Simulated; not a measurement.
# Ti, Ti8O defect cell: relaxing cell and atoms, part 1 of 2

Aim: for Ti, Ti8O defect cell, 2 runs in a chain (relaxing cell and atoms).

Method: DFT PBEsol, scalar-relativistic, plane waves, PAW.

**Experimental background.**

From “Impact of oxygen ordering on titanium lattice parameters”, 2024, arxiv:2402.07147, for a bulk crystal of Ti at 298 K: lattice constant a 2.9536 ± 0.0001 Å; lattice constant c 4.685 ± 0.0001 Å.

The runs below are set against these values where they give the same quantity.

### Step 1. The structure to begin with

It takes space group P6_3/mmc (No. 194, hexagonal). Conventional cell: a = 2.950 Å, b = 2.950 Å, c = 4.680 Å, α = 90.00°, β = 90.00°, γ = 120.00°. Ti (site symmetry -6m2) has 12 Ti at 2.89 to 2.95 Å as nearest neighbours.

Structure file:

```
CELL_PARAMETERS angstrom
5.90000 0.00000 0.00000
-2.95000 5.10955 0.00000
0.00000 0.00000 4.68000
ATOMIC_POSITIONS crystal
Ti 0.16667 0.33333 0.25000
Ti 0.33333 0.16667 0.75000
Ti 0.16667 0.83333 0.25000
Ti 0.33333 0.66667 0.75000
Ti 0.66667 0.33333 0.25000
Ti 0.83333 0.16667 0.75000
Ti 0.66667 0.83333 0.25000
Ti 0.83333 0.66667 0.75000
```

### Step 2. Relaxing cell and atoms: Ti, no spin

input.yaml

```yaml
crystal:
  lattice:
    - [5.9, 0.0, 0.0]
    - [-2.95, 5.1095498824, 0.0]
    - [0.0, 0.0, 4.68]
  atoms:
    - { symbol: Ti, position: [0.1666666667, 0.3333333333, 0.25] }
    - { symbol: Ti, position: [0.3333333333, 0.1666666667, 0.75] }
    - { symbol: Ti, position: [0.1666666667, 0.8333333333, 0.25] }
    - { symbol: Ti, position: [0.3333333333, 0.6666666667, 0.75] }
    - { symbol: Ti, position: [0.6666666667, 0.3333333333, 0.25] }
    - { symbol: Ti, position: [0.8333333333, 0.1666666667, 0.75] }
    - { symbol: Ti, position: [0.6666666667, 0.8333333333, 0.25] }
    - { symbol: Ti, position: [0.8333333333, 0.6666666667, 0.75] }
scf:
  occupations: { method: gaussian, width: 0.1 }
output:
  forces: true
  stress: true
  eigenvalues: true
hamiltonian:
  xc: pbesol
kpoints:
  mp_grid: { grid: [8, 8, 10] }
relax:
  f_tol: 0.01
  max_steps: 60
  cell: { stress_tol: 0.03 }
```

Launch:

```sh
dft run input.yaml --threads 4 --pin off --max-ram 8192MiB --backend cpu --events-out ev --progress --plain --runs-dir out
```

Log:

```text
Warning: RAYON_NUM_THREADS=4 ignored (pool sized by the plan → 4); use --threads N
Engine: dft, x86_64-unknown-linux-gnu
Pseudopotentials: kind: paw
Pseudopotential: Ti, paw, valence charge 12, recommended cutoff 420 eV (normal), Ti.paw
Functional definition: PBEsol
  exchange = pbesol_x
  correlation = pbesol_c
Crystal: 8 atoms, lattice volume = 141.085 Å³
Basis set: ecut = 420 eV, 2763 PW (Γ), exchange–correlation on 80×80×64 points (8 copies of the dense FFT grid, shifted against one another)
Bands: 58, of which v1, the nominal top of the filled ones, is band 48 counted from 1 (47 counted from 0)
Symmetry: 96 space group operations
Space group: P63/mmc (ITA 194), of the structure as read, at distance tolerance 5.2e-5 Å
k-points: 60 of 640
Non-local potential: Ti, projectors of the file, l = 0: 3, l = 1: 2, l = 2: 3, l = 3: 1
PAW form: soft (Blöchl's): semilocal exchange-correlation on the pseudo side does not see the compensation charge
PAW frozen core: Ti, regenerated for the run's functional, and the local potential with it (the file was generated under x = pbe(κ = 0.804, μ = 0.2195149727645171), c = pbe(β = 0.06672455060314922))
PAW one-centre angular grid: Ti, 590 points (default); XC on 64 Gauss nodes
Initial density: superposition of atomic densities (neutral atoms: chi_scale 0, normalization atom), corrected by the library's trained network
Initial wavefunctions: pseudopotential atomic-orbital guess
Functional: x = pbesol(κ = 0.804, μ = 0.12345679012345678), c = pbesol(β = 0.046)
SCF iter   1: F=—  HF=-19791.078313 eV  |F-HF|=—  |Δ(HF+E_count)|=         —  Δρ=7.90e-3  dr2=6.51e-2  ethr=1.77e-3  ⟨swp⟩=5.9  Hψ=13346  notcnv=0
preconditioner: auto → Kerker (q_TF=auto, 2.559 Å⁻¹)  [metal: Δε(μ)=0.008 eV  Ē_g=2.369 eV  σ=0.100 eV  W_gap=0.04  n_scr=44 (ndim 8)  ℏωp=17.7 eV  f_vac=0.000  D(μ)=8.20/eV (n_scr^D=70)]
SCF iter   2: F=—  HF=-19791.057914 eV  |F-HF|=—  |Δ(HF+E_count)|=   2.04e-2  Δρ=3.47e-3  dr2=1.31e-2  ethr=6.78e-5  ⟨swp⟩=2.0  Hψ=5329  notcnv=0  defer=97
SCF iter   3: F=—  HF=-19791.054412 eV  |F-HF|=—  |Δ(HF+E_count)|=   3.50e-3  Δρ=5.06e-4  dr2=1.52e-4  ethr=1.36e-5  ⟨swp⟩=3.0  Hψ=6911  notcnv=0  defer=97
SCF iter   4: F=—  HF=-19791.054468 eV  |F-HF|=—  |Δ(HF+E_count)|=   5.65e-5  Δρ=1.39e-4  dr2=2.38e-5  ethr=1.58e-7  ⟨swp⟩=2.1  Hψ=5832  notcnv=0  defer=97
SCF iter   5: F=—  HF=-19791.054390 eV  |F-HF|=—  |Δ(HF+E_count)|=   7.86e-5  Δρ=2.98e-5  dr2=9.25e-7  ethr=2.47e-8  ⟨swp⟩=2.0  Hψ=4311  notcnv=0  defer=97
SCF iter   6: F=-19791.054390 eV  HF=-19791.054390 eV  |F-HF|=7.57e-9  |Δ(HF+E_count)|=   2.08e-7  Δρ=3.93e-6  dr2=2.20e-8  ethr=1.04e-10  ⟨swp⟩=8.8  Hψ=12877  notcnv=0
SCF 1 converged in 6 iterations: F = -19791.054390 eV  dr2 = 2.20e-8
relax step   1: F+E_penalty+E_count = -19791.05438969 eV  Δ(F+E_penalty+E_count) = +0.000e0 eV  max|allowed force component| = 1.821e-17 eV/Å  Δτ_max = 0.0000 Å  P = -5.769 GPa  Ω = 141.085 Å³  (6 SCF iters, dr2 threshold 1.00e-7 eV, accepted)
Crystal: 8 atoms, lattice volume = 122.851 Å³
Basis set: ecut = 420 eV, 2379 PW (Γ), exchange–correlation on 80×80×64 points (8 copies of the dense FFT grid, shifted against one another)
Initial density: handed on by an earlier stage of this run
Initial wavefunctions: those handed on with the density
iter 1 solved again at ethr=2.79e-5 eV; its pass at ethr=3.10e-3 eV (dr2=2.68e-2 eV) is discarded
SCF iter   1: F=—  HF=-19790.813827 eV  |F-HF|=—  |Δ(HF+E_count)|=         —  Δρ=5.03e-3  dr2=2.89e-2  ethr=2.79e-5  ⟨swp⟩=1.4  Hψ=16182  notcnv=0
preconditioner: auto → Kerker (q_TF=auto, 2.618 Å⁻¹)  [metal: Δε(μ)=0.027 eV  Ē_g=2.624 eV  σ=0.100 eV  W_gap=0.15  n_scr=32 (ndim 8)  ℏωp=19.0 eV  f_vac=0.000  D(μ)=6.91/eV (n_scr^D=70)]
SCF iter   2: F=—  HF=-19790.814195 eV  |F-HF|=—  |Δ(HF+E_count)|=   3.68e-4  Δρ=2.53e-3  dr2=6.04e-3  ethr=2.79e-5  ⟨swp⟩=2.0  Hψ=4305  notcnv=0
SCF iter   3: F=—  HF=-19790.816737 eV  |F-HF|=—  |Δ(HF+E_count)|=   2.54e-3  Δρ=4.68e-4  dr2=1.45e-4  ethr=6.29e-6  ⟨swp⟩=2.0  Hψ=4377  notcnv=0
SCF iter   4: F=—  HF=-19790.816655 eV  |F-HF|=—  |Δ(HF+E_count)|=   8.16e-5  Δρ=1.01e-4  dr2=7.30e-6  ethr=1.51e-7  ⟨swp⟩=2.0  Hψ=4278  notcnv=0
iter 5 did not close the SCF: its close was put off for the readings that it lacked (scf_convergence_deferred on its scf_iter line)
SCF iter   5: F=-19790.816656 eV  HF=-19790.816656 eV  |F-HF|=2.00e-7  |Δ(HF+E_count)|=   9.83e-7  Δρ=1.90e-5  dr2=3.86e-7  ethr=7.61e-9  ⟨swp⟩=2.0  Hψ=4388  notcnv=0
SCF iter   6: F=-19790.816656 eV  HF=-19790.816656 eV  |F-HF|=1.68e-9  |Δ(HF+E_count)|=   8.59e-8  Δρ=1.92e-6  dr2=2.80e-9  ethr=4.02e-10  ⟨swp⟩=2.7  Hψ=11269  notcnv=0
the search or the solves at the SCF's close seem to have found levels that the self-consistency loop had missed (the run counts 1). By its estimate they hold under 1e-12 electrons; where the run keeps them, the occupations were computed again with them
SCF 2 converged in 6 iterations: F = -19790.816656 eV  dr2 = 2.80e-9
relax step   2: F+E_penalty+E_count = -19790.81665587 eV  Δ(F+E_penalty+E_count) = +2.377e-1 eV  max|allowed force component| = 4.872e-17 eV/Å  Δτ_max = 0.0000 Å  P = +11.728 GPa  Ω = 122.851 Å³  energy of the carried Pulay correction = +1.111e-3 eV  (6 SCF iters, dr2 threshold 8.00e-7 eV, rejected (line search))
Crystal: 8 atoms, lattice volume = 134.515 Å³
Basis set: ecut = 420 eV, 2619 PW (Γ), exchange–correlation on 80×80×64 points (8 copies of the dense FFT grid, shifted against one another)
iter 1 solved again at ethr=1.36e-5 eV; its pass at ethr=3.10e-3 eV (dr2=1.30e-2 eV) is discarded
SCF iter   1: F=—  HF=-19791.188814 eV  |F-HF|=—  |Δ(HF+E_count)|=         —  Δρ=3.19e-3  dr2=1.34e-2  ethr=1.36e-5  ⟨swp⟩=1.3  Hψ=15927  notcnv=0
preconditioner: auto → Kerker (q_TF=auto, 2.579 Å⁻¹)  [metal: Δε(μ)=0.017 eV  Ē_g=2.413 eV  σ=0.100 eV  W_gap=0.09  n_scr=44 (ndim 8)  ℏωp=18.1 eV  f_vac=0.000  D(μ)=8.13/eV (n_scr^D=82)]
SCF iter   2: F=—  HF=-19791.189449 eV  |F-HF|=—  |Δ(HF+E_count)|=   6.35e-4  Δρ=1.62e-3  dr2=2.71e-3  ethr=1.36e-5  ⟨swp⟩=2.0  Hψ=4301  notcnv=0
SCF iter   3: F=—  HF=-19791.190773 eV  |F-HF|=—  |Δ(HF+E_count)|=   1.32e-3  Δρ=3.17e-4  dr2=7.96e-5  ethr=2.82e-6  ⟨swp⟩=2.0  Hψ=4354  notcnv=0
SCF iter   4: F=—  HF=-19791.190688 eV  |F-HF|=—  |Δ(HF+E_count)|=   8.49e-5  Δρ=7.10e-5  dr2=3.90e-6  ethr=8.29e-8  ⟨swp⟩=2.0  Hψ=4252  notcnv=0
SCF iter   5: F=—  HF=-19791.190678 eV  |F-HF|=—  |Δ(HF+E_count)|=   1.03e-5  Δρ=1.36e-5  dr2=2.23e-7  ethr=4.06e-9  ⟨swp⟩=2.0  Hψ=4366  notcnv=0
SCF iter   6: F=—  HF=-19791.190677 eV  |F-HF|=—  |Δ(HF+E_count)|=   4.64e-8  Δρ=1.29e-6  dr2=1.25e-9  ethr=2.33e-10  ⟨swp⟩=2.0  Hψ=4361  notcnv=0
SCF iter   7: F=—  HF=-19791.190677 eV  |F-HF|=—  |Δ(HF+E_count)|=  1.67e-10  Δρ=3.63e-7  dr2=1.78e-10  ethr=1.30e-12  ⟨swp⟩=2.2  Hψ=6357  notcnv=0
SCF iter   8: F=-19791.190677 eV  HF=-19791.190677 eV  |F-HF|=3.64e-12  |Δ(HF+E_count)|=  3.27e-11  Δρ=6.28e-8  dr2=4.47e-12  ethr=1.00e-12  ⟨swp⟩=5.9  Hψ=13862  notcnv=0
SCF 3 converged in 8 iterations: F = -19791.190677 eV  dr2 = 4.47e-12
relax step   3: F+E_penalty+E_count = -19791.19067750 eV  Δ(F+E_penalty+E_count) = -1.363e-1 eV  max|allowed force component| = 4.756e-17 eV/Å  Δτ_max = 0.0000 Å  P = -0.657 GPa  Ω = 134.515 Å³  energy of the carried Pulay correction = +3.837e-4 eV  (8 SCF iters, accepted)
[... 14 lines left out ...]
relax step   4: F+E_penalty+E_count = -19791.19241089 eV  Δ(F+E_penalty+E_count) = -1.733e-3 eV  max|allowed force component| = 5.089e-17 eV/Å  Δτ_max = 0.0000 Å  P = +0.051 GPa  Ω = 133.714 Å³  energy of the carried Pulay correction = +4.320e-4 eV  (6 SCF iters, dr2 threshold 8.00e-7 eV, accepted)
[... 13 lines left out ...]
relax step   5: F+E_penalty+E_count = -19791.19243494 eV  Δ(F+E_penalty+E_count) = -2.405e-5 eV  max|allowed force component| = 9.396e-18 eV/Å  Δτ_max = 0.0000 Å  P = +0.006 GPa  Ω = 133.765 Å³  energy of the carried Pulay correction = +4.290e-4 eV  (6 SCF iters, dr2 threshold 1.68e-8 eV, accepted)
Initial wavefunctions: pseudopotential atomic-orbital guess (no wavefunctions were taken with the density)
iter 1 solved again at ethr=8.74e-7 eV; its pass at ethr=3.10e-3 eV (dr2=8.40e-4 eV) is discarded
SCF iter   1: F=—  HF=-19791.192112 eV  |F-HF|=—  |Δ(HF+E_count)|=         —  Δρ=3.33e-5  dr2=1.95e-7  ethr=8.74e-7  ⟨swp⟩=3.2  Hψ=20815  notcnv=0
eigensolver tolerance schedule: the retry pair's looser diagonalisation over-reported the residual by 4309.68 of it (diagonalisation noise at an unbounded share of the residual, at the tolerance the schedule requests for it); recorded, not acted on — ethr = c·dr2/N_el stays at c = 1.0e-1
preconditioner: auto → Kerker (q_TF=auto, 2.582 Å⁻¹)  [metal: Δε(μ)=0.010 eV  Ē_g=2.440 eV  σ=0.100 eV  W_gap=0.06  n_scr=44 (ndim 8)  ℏωp=18.2 eV  f_vac=0.000  D(μ)=7.98/eV (n_scr^D=70)]
SCF iter   2: F=—  HF=-19791.192000 eV  |F-HF|=—  |Δ(HF+E_count)|=   1.12e-4  Δρ=1.78e-5  dr2=5.39e-8  ethr=2.03e-10  ⟨swp⟩=3.4  Hψ=6667  notcnv=0
SCF iter   3: F=—  HF=-19791.192000 eV  |F-HF|=—  |Δ(HF+E_count)|=   2.90e-8  Δρ=1.80e-6  dr2=7.02e-10  ethr=5.62e-11  ⟨swp⟩=2.9  Hψ=6534  notcnv=0
SCF iter   4: F=—  HF=-19791.192000 eV  |F-HF|=—  |Δ(HF+E_count)|=  6.11e-10  Δρ=3.02e-7  dr2=8.18e-11  ethr=1.00e-12  ⟨swp⟩=2.0  Hψ=5806  notcnv=0
iter 5 did not close the SCF: its close was put off for the readings that it lacked (scf_convergence_deferred on its scf_iter line)
SCF iter   5: F=-19791.192000 eV  HF=-19791.192000 eV  |F-HF|=3.64e-12  |Δ(HF+E_count)|=  3.64e-12  Δρ=5.14e-8  dr2=2.19e-12  ethr=1.00e-12  ⟨swp⟩=1.0  Hψ=3478  notcnv=0
iter 6 did not close the SCF: its close was put off for the readings that it lacked (scf_convergence_deferred on its scf_iter line)
SCF iter   6: F=-19791.192000 eV  HF=-19791.192000 eV  |F-HF|=3.64e-12  |Δ(HF+E_count)|=    0.00e0  Δρ=1.02e-8  dr2=6.62e-14  ethr=1.00e-12  ⟨swp⟩=1.0  Hψ=3478  notcnv=0
iter 7 did not close the SCF: its close was put off for the readings that it lacked (scf_convergence_deferred on its scf_iter line)
SCF iter   7: F=-19791.192000 eV  HF=-19791.192000 eV  |F-HF|=3.64e-12  |Δ(HF+E_count)|=  3.64e-12  Δρ=1.43e-9  dr2=1.60e-15  ethr=1.00e-12  ⟨swp⟩=1.0  Hψ=3478  notcnv=0
iter 8 did not close the SCF: its close was put off for the readings that it lacked (scf_convergence_deferred on its scf_iter line)
SCF iter   8: F=-19791.192000 eV  HF=-19791.192000 eV  |F-HF|=3.64e-12  |Δ(HF+E_count)|=    0.00e0  Δρ=2.54e-10  dr2=4.64e-17  ethr=1.00e-12  ⟨swp⟩=1.0  Hψ=3478  notcnv=0
SCF iter   9: F=-19791.192000 eV  HF=-19791.192000 eV  |F-HF|=7.28e-12  |Δ(HF+E_count)|=  3.64e-12  Δρ=4.44e-11  dr2=1.96e-18  ethr=1.00e-12  ⟨swp⟩=1.2  Hψ=7329  notcnv=0
SCF 6 converged in 9 iterations: F = -19791.192000 eV  dr2 = 1.96e-18
relax step   6: F+E_penalty+E_count = -19791.19199974 eV  Δ(F+E_penalty+E_count) = +4.352e-4 eV  max|allowed force component| = 2.935e-17 eV/Å  Δτ_max = 0.0000 Å  P = +0.010 GPa  Ω = 133.765 Å³  stress off target by 2.24e-2 GPa  SCF on the basis re-selected at this cell (its energy is not comparable with the rows above)  (9 SCF iters)
basis re-selected at this cell: Δ(F+E_penalty+E_count) = +4.352e-4 eV, ΔP = +0.003 GPa vs the last step (what re-selecting the basis moved, of the pressure what is left beyond the Pulay correction that the steps carried, after the strain that the cell walked since its last selection, with what the two solves' SCF thresholds leave and, on support functions, any second-order correction that the steps lacked; it is no measure of the basis error at this ecutwfc). This SCF's stress stands 2.24e-2 GPa from its target on what of the cell is left free (relax.cell.stress_tol is 3.00e-2 GPa) and its largest allowed force component is 2.93e-17 eV/Å (relax.f_tol is 1.00e-2 eV/Å): within both
SCF converged after 9 iterations
Free energy (F): -19791.192000 eV
Harris-Foulkes:  -19791.192000 eV  (|F-HF|=7.28e-12)
Internal energy: -19791.152075 eV  (E = F + TS)
E sigma→0 (E₀):  -19791.172037 eV
Entropy (-TS):   -0.039925 eV (-4.991 meV/atom)
Fermi energy:    13.870707 eV
--- Per-component energies (eV) ---
  E_band       = -1200.124517
  E_kinetic    = 2184.525679
  E_local      = -6338.543993  (includes V_loc(G=0)·N_el)
  E_nonlocal   = 75.117185
  E_hartree    = 2609.194374
  E_xc         = -775.544765
  E_vxc        = -974.622986  (∫ρ·V_xc dr)
  E_paw        = -8180.474649  (= ΣΔE_a)
  E_vpaw       = -1364.989995  (= ΣTr[D̂ρ^β])
  E_aug_tail   = 0.000844  (compensation charges beyond the density's cutoff)
  E_ewald      = -9366.541825
  E_core_change = 1.115074  (= ΣΔE_core)
  E_smearing   = -0.039925  (= −TS)
  E_closure    = -0.000000  (closes the sum)
  Σ components = -19791.192000   (vs F -19791.192000, Δ=0.00e0)
--- Forces (eV/Å), atoms counted from 1 ---
  atom   1  Ti    -0.00000000    -0.00000000    -0.00000000
  atom   2  Ti    -0.00000000     0.00000000     0.00000000
  atom   3  Ti     0.00000000    -0.00000000    -0.00000000
  atom   4  Ti     0.00000000     0.00000000     0.00000000
  atom   5  Ti    -0.00000000    -0.00000000    -0.00000000
  atom   6  Ti    -0.00000000     0.00000000     0.00000000
  atom   7  Ti    -0.00000000    -0.00000000    -0.00000000
  atom   8  Ti    -0.00000000     0.00000000     0.00000000
  max |Σ_I F_I| component: 4.39e-17 eV/Å
--- Stress (GPa, compression-positive) ---
        0.022419      -0.000000      -0.000000
       -0.000000       0.022419       0.000000
       -0.000000       0.000000      -0.015178
  P = ⅓ Tr σ = 0.0099 GPa (0.099 kbar)
--- Band table (eV; the first three rows and the last of 60) ---
  k-point 0: bands = ["-42.6570", "-42.5158", "-42.5158", "-42.5158", "-42.4917", "-42.4622", "-42.4622", "-42.4622", "-19.4185", "-19.2282", "-19.2282", "-19.2282", "-19.0839", "-19.0839", "-19.0839", "-19.0642", "-19.0642", "-19.0642", "-18.8467", "-18.8467", "-18.8467", "-18.8015", "-18.8015", "-18.8015", "-18.6826", "-18.6826", "-18.6475", "-18.6475", "-18.6475", "-18.5990", "-18.5665", "-18.5665", "7.5881", "11.0779", "11.4671", "11.4671", "11.4671", "11.5809", "11.5809", "11.5809", "11.9069", "11.9069", "11.9069", "13.2731", "13.2731", "13.2731", "14.3331", "14.3331", "14.3331", "14.5269", "14.5269", "14.5269", "14.6573", "14.6573", "14.7529", "14.7980", "15.1073", "15.1073"]
  k-point 1: bands = ["-42.6530", "-42.5145", "-42.5145", "-42.5145", "-42.4959", "-42.4635", "-42.4635", "-42.4635", "-19.3993", "-19.2509", "-19.2509", "-19.2509", "-19.1052", "-19.1052", "-19.1052", "-19.0312", "-19.0312", "-19.0312", "-18.8419", "-18.8419", "-18.8419", "-18.7897", "-18.7897", "-18.7897", "-18.6798", "-18.6798", "-18.6525", "-18.6525", "-18.6525", "-18.6200", "-18.5693", "-18.5693", "7.6761", "11.0427", "11.3144", "11.3144", "11.3144", "11.5969", "11.5969", "11.5969", "12.1460", "12.1460", "12.1460", "13.1140", "13.1140", "13.1140", "14.3909", "14.3909", "14.3909", "14.5949", "14.6108", "14.6108", "14.7334", "14.7334", "14.7334", "14.7480", "15.0551", "15.0551"]
  k-point 2: bands = ["-42.6415", "-42.5107", "-42.5107", "-42.5107", "-42.5077", "-42.4673", "-42.4673", "-42.4673", "-19.3434", "-19.2880", "-19.2880", "-19.2880", "-19.1555", "-19.1555", "-19.1555", "-18.9641", "-18.9641", "-18.9641", "-18.8280", "-18.8280", "-18.8280", "-18.7673", "-18.7673", "-18.7673", "-18.6806", "-18.6716", "-18.6716", "-18.6668", "-18.6668", "-18.6668", "-18.5776", "-18.5776", "7.9349", "10.9062", "11.1395", "11.1395", "11.1395", "11.6146", "11.6146", "11.6146", "12.5569", "12.5569", "12.5569", "12.8541", "12.8541", "12.8541", "14.2472", "14.5279", "14.5279", "14.5622", "14.5622", "14.5622", "14.6060", "14.9295", "14.9295", "14.9295", "15.0100", "15.0100"]
  k-point 59: bands = ["-42.5259", "-42.5259", "-42.5259", "-42.5259", "-42.5119", "-42.5119", "-42.4788", "-42.4788", "-19.2093", "-19.2093", "-19.1640", "-19.1640", "-19.1220", "-19.1220", "-19.1220", "-19.1220", "-18.9854", "-18.9854", "-18.8135", "-18.8135", "-18.7771", "-18.7771", "-18.7771", "-18.7771", "-18.7105", "-18.7105", "-18.7096", "-18.7096", "-18.6972", "-18.6972", "-18.6972", "-18.6972", "10.8932", "10.8932", "10.8932", "10.8932", "11.2526", "11.2526", "12.3889", "12.3889", "12.8920", "12.8920", "13.2638", "13.2638", "13.2852", "13.2852", "13.2852", "13.2852", "13.6606", "13.6606", "13.9528", "13.9528", "14.1031", "14.1031", "14.1031", "14.1031", "15.3857", "15.3857"]
--- Relaxed structure (5 steps of the walk, 4 accepted, 1 SCFs on fresh bases) ---
  F+E_penalty+E_count = -19791.19199974 eV   max|allowed force component| = 2.935e-17 eV/Å   (the final SCF, on the basis selected at the relaxed cell)
  cell:  # Å, volume = 133.7649 Å³
    - [5.802272990275974, 5.456812146874728e-34, -5.274918408645571e-34]
    - [-2.901136495137987, 5.024915809271293, -3.4264046441572652e-18]
    - [-4.743264592381421e-34, -3.1383534956775173e-18, 4.587912400209152]
  atoms:
    - { symbol: Ti, position: [0.16666666666666669, 0.3333333333333334, 0.25] }
    - { symbol: Ti, position: [0.33333333333333337, 0.16666666666666669, 0.75] }
    - { symbol: Ti, position: [0.16666666666666677, 0.8333333333333335, 0.25] }
    - { symbol: Ti, position: [0.3333333333333334, 0.6666666666666667, 0.75] }
    - { symbol: Ti, position: [0.6666666666666666, 0.3333333333333334, 0.25] }
    - { symbol: Ti, position: [0.8333333333333334, 0.16666666666666669, 0.75] }
    - { symbol: Ti, position: [0.6666666666666667, 0.8333333333333335, 0.25] }
    - { symbol: Ti, position: [0.8333333333333333, 0.6666666666666667, 0.75] }
```

Wall time 18 s (4 threads of AMD EPYC 9R45 (Zen 5), shared host); peak memory 0.82 GiB.

Step by step:

```
step  E - E(step 1) (eV/cell)  largest force component (eV/Å)  pressure (GPa)  volume (Å³)
   1                   0.0000                          0.0000           -5.77       141.08
   2                   0.2377                          0.0000           11.73       122.85
   3                  -0.1363                          0.0000           -0.66       134.52
   4                  -0.1380                          0.0000            0.05       133.71
   5                  -0.1380                          0.0000            0.01       133.76
   6                  -0.1376                          0.0000            0.01       133.76
```

Step 1 is the start. Step 6 repeats the geometry before it on a plane-wave basis chosen anew for that cell, so its energy need not be comparable with the rows above. Step 2 was tried and not accepted.

|  | before | after | change |
| --- | --- | --- | --- |
| a (Å) | 5.900 | 5.802 | -1.7 % |
| b (Å) | 5.900 | 5.802 | -1.7 % |
| c (Å) | 4.680 | 4.588 | -2.0 % |
| volume (Å³/atom) | 17.64 | 16.72 | -5.2 % |
| shortest distance (Å) | 2.894 | 2.840 | -1.9 % |
| space group (0.01 Å) | P6_3/mmc | P6_3/mmc | same |

The run keeps the 96 symmetry operations of the start, so it could not have lowered the symmetry.

(Continued in part 2 of 2.)
